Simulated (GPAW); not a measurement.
Crystal: BaO.

```xyz
4
Lattice="3.8186 0.0000 0.0000 -1.9093 3.3070 0.0000 0.0000 0.0000 6.6542" Properties=species:S:1:pos:R:3 pbc="T T T"
Ba    1.9093    1.1023    4.9906
Ba    0.0000    2.2047    1.6635
O     0.0000    0.0000    0.0000
O     0.0000    0.0000    3.3271
```

The cell comes from a database or a generator and needn't be the stable form of this composition.

* Program: GPAW 26.7.0
* Task: single point
* Functional: PBE
* Potentials or basis: GPAW PAW data sets (gpaw-data 1.2.1)
* Cutoff: 800 eV
* Basis: pw
* k mesh: 8 × 8 × 4
* Occupations: fermi-dirac, width 0.05 eV
* Spin: no spin polarisation

On this cell: pressure 0.8 GPa; largest force under 0.003 eV/Å; band gap on the k mesh 2.42 eV, indirect (least direct gap 2.49 eV).

The same run follows on a disturbed copy (atoms moved at random, drawn with an rms of 0.05 Å):

```xyz
4
Lattice="3.8186 0.0000 0.0000 -1.9093 3.3070 0.0000 0.0000 0.0000 6.6542" Properties=species:S:1:pos:R:3 pbc="T T T"
Ba    1.9274    1.0401    4.9650
Ba   -0.0107    2.1422    1.6388
O     0.0204    0.0332   -0.0251
O    -0.0195    0.0369    3.3016
```

Q: What does the disturbed cell give?

A: The energy moves by +5.5 meV/atom; pressure 1.0 GPa; largest force 0.231 eV/Å; band gap on the k mesh 2.42 eV, indirect (least direct gap 2.50 eV).

Forces on the atoms (eV/Å):
```
Ba  -0.058  0.201  0.011
Ba   0.035  0.228 -0.007
O   -0.017 -0.210 -0.005
O    0.040 -0.220  0.002
```

Stress tensor (GPa, compression positive):
```
 1.01  0.02 -0.08
 0.02  0.98 -0.01
-0.08 -0.01  0.92
```

Caveats: spin-orbit coupling is left out, which moves the levels of the heavy elements.

A k mesh can miss the band edges.

Time and hardware: of two timed runs behind this (PBE single point; inputs of 4 atoms), the shorter took 78 s of wall time and the longer 4.5 min, on one thread of Arm Neoverse V2. The hosts were shared with other jobs.
